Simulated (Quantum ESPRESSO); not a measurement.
# NbRu3 (P1) in Quantum ESPRESSO: reference runs

How does NbRu3 come out in PBE? The cell is run as given.

Program: Quantum ESPRESSO 7.5. These are calculated values, not measurements. Logs are shortened: lines on timing, memory, paths and dates and some standing lists are left out, and cuts for length are marked.

### 1 The structure

The typed cell holds 4 atoms: a = 3.880 Å, b = 3.880 Å, c = 3.880 Å, α = 90.00°, β = 90.00°, γ = 90.00°.

### 2 Single point, PBE

Contents of pw.in:

```
&CONTROL
  calculation = 'scf'
  prefix = 'pwscf'
  outdir = './tmp'
  pseudo_dir = './pseudo'
  tprnfor = .true.
  tstress = .true.
  disk_io = 'nowf'
/
&SYSTEM
  ibrav = 0
  nat = 4
  ntyp = 2
  ecutwfc = 60
  ecutrho = 440
  nbnd = 41
  occupations = 'smearing'
  smearing = 'fd'
  degauss = 0.00367493
/
&ELECTRONS
  conv_thr = 8d-10
  electron_maxstep = 120
  mixing_beta = 0.5
/
ATOMIC_SPECIES
Nb    92.9064 Nb.pbe-spn-kjpaw_psl.0.3.0.UPF
Ru   101.0700 Ru_ONCV_PBE-1.0.oncvpsp.upf
CELL_PARAMETERS angstrom
   3.8800000000    0.0000000000    0.0000000000
   0.0000000000    3.8800000000    0.0000000000
   0.0000000000    0.0000000000    3.8800000000
ATOMIC_POSITIONS crystal
Nb     0.9926546500    0.0449216700    0.9900650000
Ru     0.9533929400    0.5046726900    0.4828287100
Ru     0.5584785500    0.0089111200    0.5062917300
Ru     0.4954738600    0.4414945100    0.0208145500
K_POINTS automatic
7 7 7 0 0 0
```

Potentials or basis: SSSP 1.3 efficiency PBE.

Launch:

```bash
OMP_NUM_THREADS=1 pw.x -in pw.in > pw.out
```

pw.out:

```text
This program is part of the open-source Quantum ESPRESSO suite
     for quantum simulation of materials; please cite
         "P. Giannozzi et al., J. Phys.:Condens. Matter 21 395502 (2009);
         "P. Giannozzi et al., J. Phys.:Condens. Matter 29 465901 (2017);
         "P. Giannozzi et al., J. Chem. Phys. 152 154105 (2020);
     in publications or presentations arising from this work. More details at

     file Nb.pbe-spn-kjpaw_psl.0.3.0.UPF: wavefunction(s)  4S 4P renormalized

     G-vector sticks info
     --------------------
     sticks:   dense  smooth     PW     G-vecs:    dense   smooth      PW
     Sum        1885    1033    293                61445    24837    3887

     Using Slab Decomposition

     bravais-lattice index     =            0
     lattice parameter (alat)  =       7.3321  a.u.
     unit-cell volume          =     394.1775 (a.u.)^3
     number of atoms/cell      =            4
     number of atomic types    =            2
     number of electrons       =        61.00
     number of Kohn-Sham states=           41
     kinetic-energy cutoff     =      60.0000  Ry
     charge density cutoff     =     440.0000  Ry
     scf convergence threshold =      8.0E-10
     mixing beta               =       0.5000
     number of iterations used =            8  plain     mixing
     Exchange-correlation= PBE
                           (   1   4   3   4   0   0   0)

     celldm(1)=   7.332137  celldm(2)=   0.000000  celldm(3)=   0.000000
     celldm(4)=   0.000000  celldm(5)=   0.000000  celldm(6)=   0.000000

     crystal axes: (cart. coord. in units of alat)
               a(1) = (   1.000000   0.000000   0.000000 )
               a(2) = (   0.000000   1.000000   0.000000 )
               a(3) = (   0.000000   0.000000   1.000000 )

     reciprocal axes: (cart. coord. in units 2 pi/alat)
               b(1) = (  1.000000  0.000000  0.000000 )
               b(2) = (  0.000000  1.000000  0.000000 )
               b(3) = (  0.000000  0.000000  1.000000 )

     PseudoPot. # 1 for Nb read from file:
     Nb.pbe-spn-kjpaw_psl.0.3.0.UPF
     Pseudo is Projector augmented-wave + core cor, Zval = 13.0
     Generated using "atomic" code by A. Dal Corso  v.5.0.99 svn rev. 10869
     Shape of augmentation charge: PSQ
     Using radial grid of 1227 points,  6 beta functions with:
                l(1) =   0
                l(2) =   0
                l(3) =   1
                l(4) =   1
                l(5) =   2
                l(6) =   2
     Q(r) pseudized with 0 coefficients

     PseudoPot. # 2 for Ru read from file:
     Ru_ONCV_PBE-1.0.oncvpsp.upf
     Pseudo is Norm-conserving, Zval = 16.0
     Generated using ONCVPSP code by D. R. Hamann
     Using radial grid of 1458 points,  6 beta functions with:
                l(1) =   0
                l(2) =   0
                l(3) =   1
                l(4) =   1
                l(5) =   2
                l(6) =   2

     atomic species   valence    mass     pseudopotential
     Nb               13.00    92.90640     Nb( 1.00)
     Ru               16.00   101.07000     Ru( 1.00)

     No symmetry found

   Cartesian axes

     site n.     atom                  positions (alat units)
         1        Nb     tau(   1) = (   0.9926546   0.0449217   0.9900650  )
         2        Ru     tau(   2) = (   0.9533929   0.5046727   0.4828287  )
         3        Ru     tau(   3) = (   0.5584786   0.0089111   0.5062917  )
         4        Ru     tau(   4) = (   0.4954739   0.4414945   0.0208146  )

     number of k points=   172  Fermi-Dirac smearing, width (Ry)=  0.0037

     Number of k-points >= 100: set verbosity='high' to print them.

     Dense  grid:    61445 G-vectors     FFT dimensions: (  50,  50,  50)

     Smooth grid:    24837 G-vectors     FFT dimensions: (  40,  40,  40)

     Check: negative core charge=   -0.000001

     Initial potential from superposition of free atoms

     starting charge      60.9962, renormalised to      61.0000
     Starting wfcs are   40 randomized atomic wfcs +    1 random wfcs

     Self-consistent Calculation

     iteration #  1     ecut=    60.00 Ry     beta= 0.50
     Davidson diagonalization with overlap
     ethr =  1.00E-02,  avg # of iterations =  3.0

     total energy              =    -899.26471877 Ry
     estimated scf accuracy    <       1.23107683 Ry

     iteration #  2     ecut=    60.00 Ry     beta= 0.50
     Davidson diagonalization with overlap
     ethr =  2.02E-03,  avg # of iterations =  2.0

     total energy              =    -898.89520692 Ry
     estimated scf accuracy    <       7.52155221 Ry

     iteration #  3     ecut=    60.00 Ry     beta= 0.50
     Davidson diagonalization with overlap
     ethr =  2.02E-03,  avg # of iterations =  2.0

     total energy              =    -899.84532125 Ry
     estimated scf accuracy    <       0.13440041 Ry

     iteration #  4     ecut=    60.00 Ry     beta= 0.50
     Davidson diagonalization with overlap
     ethr =  2.20E-04,  avg # of iterations =  1.1

     total energy              =    -899.84260812 Ry
     estimated scf accuracy    <       0.09164911 Ry

     iteration #  5     ecut=    60.00 Ry     beta= 0.50
     Davidson diagonalization with overlap
     ethr =  1.50E-04,  avg # of iterations =  1.0

     total energy              =    -899.85281364 Ry
     estimated scf accuracy    <       0.02034241 Ry

     iteration #  6     ecut=    60.00 Ry     beta= 0.50
     Davidson diagonalization with overlap
     ethr =  3.33E-05,  avg # of iterations =  1.2

     total energy              =    -899.85472714 Ry
     estimated scf accuracy    <       0.00130229 Ry

     iteration #  7     ecut=    60.00 Ry     beta= 0.50
     Davidson diagonalization with overlap
     ethr =  2.13E-06,  avg # of iterations =  4.4

     total energy              =    -899.85483911 Ry
     estimated scf accuracy    <       0.00200084 Ry

     iteration #  8     ecut=    60.00 Ry     beta= 0.50
     Davidson diagonalization with overlap
     ethr =  2.13E-06,  avg # of iterations =  1.0

     total energy              =    -899.85497691 Ry
     estimated scf accuracy    <       0.00026260 Ry

     iteration #  9     ecut=    60.00 Ry     beta= 0.50
     Davidson diagonalization with overlap
     ethr =  4.30E-07,  avg # of iterations =  1.0

     total energy              =    -899.85500386 Ry
     estimated scf accuracy    <       0.00000181 Ry

     iteration # 10     ecut=    60.00 Ry     beta= 0.50
     Davidson diagonalization with overlap
     ethr =  2.97E-09,  avg # of iterations =  3.0

     total energy              =    -899.85500454 Ry
     estimated scf accuracy    <       0.00000052 Ry

     iteration # 11     ecut=    60.00 Ry     beta= 0.50
     Davidson diagonalization with overlap
     ethr =  8.59E-10,  avg # of iterations =  1.4

     total energy              =    -899.85500462 Ry
     estimated scf accuracy    <       0.00000004 Ry

     iteration # 12     ecut=    60.00 Ry     beta= 0.50
     Davidson diagonalization with overlap
     ethr =  6.30E-11,  avg # of iterations =  1.5

     total energy              =    -899.85500462 Ry
     estimated scf accuracy    <          8.1E-10 Ry

     iteration # 13     ecut=    60.00 Ry     beta= 0.50
     Davidson diagonalization with overlap
     ethr =  1.32E-12,  avg # of iterations =  2.8

     End of self-consistent calculation

     Number of k-points >= 100: set verbosity='high' to print the bands.

     the Fermi energy is    22.1279 ev

!    total energy              =    -899.85500462 Ry
     estimated scf accuracy    <          1.1E-10 Ry
     smearing contrib. (-TS)   =      -0.00255369 Ry
     internal energy E=F+TS    =    -899.85245093 Ry

     The total energy is F=E-TS. E is the sum of the following terms:
     one-electron contribution =    -136.04956318 Ry
     hartree contribution      =     109.43223985 Ry
     xc contribution           =     -88.71304799 Ry
     ewald contribution        =    -576.02829586 Ry
     one-center paw contrib.   =    -208.49378375 Ry

     convergence has been achieved in  13 iterations

     Forces acting on atoms (cartesian axes, Ry/au):

     atom    1 type  1   force =     0.05821036   -0.09488694    0.00580122
     atom    2 type  2   force =     0.09636798    0.03151702    0.04255106
     atom    3 type  2   force =    -0.11734779   -0.05499740   -0.00632001
     atom    4 type  2   force =    -0.03723056    0.11836732   -0.04203228

     Total force =     0.241899     Total SCF correction =     0.000037

     Computing stress (Cartesian axis) and pressure

          total   stress  (Ry/bohr**3)                   (kbar)     P=      183.14
   0.00126178   0.00011671   0.00030325          185.61       17.17       44.61
   0.00011671   0.00118341  -0.00005549           17.17      174.08       -8.16
   0.00030325  -0.00005549   0.00128963           44.61       -8.16      189.71

=------------------------------------------------------------------------------=
   JOB DONE.
=------------------------------------------------------------------------------=
```

Run time: 4.3 min. Hardware: 1 thread of AMD EPYC 7R13 (Zen 3), shared host; peak memory 0.58 GiB.

Results:

```yaml
Free_energy: -12243.1510 eV
Pressure: 18.3 GPa
Largest_force: 3.368 eV/Å
Band_gap_on_the_k_mesh: none (metal or under the smearing width)
```

Forces on the atoms (eV/Å):
```
Nb   1.497 -2.440  0.149
Ru   2.478  0.810  1.094
Ru  -3.017 -1.414 -0.162
Ru  -0.957  3.043 -1.081
```

Caveat: so large a pressure means that the cell lies far from this level's equilibrium, or that cutoff or potentials fall short; forces of over 1 eV/Å show positions far from the minimum, so gaps and moduli don't describe the material at rest.
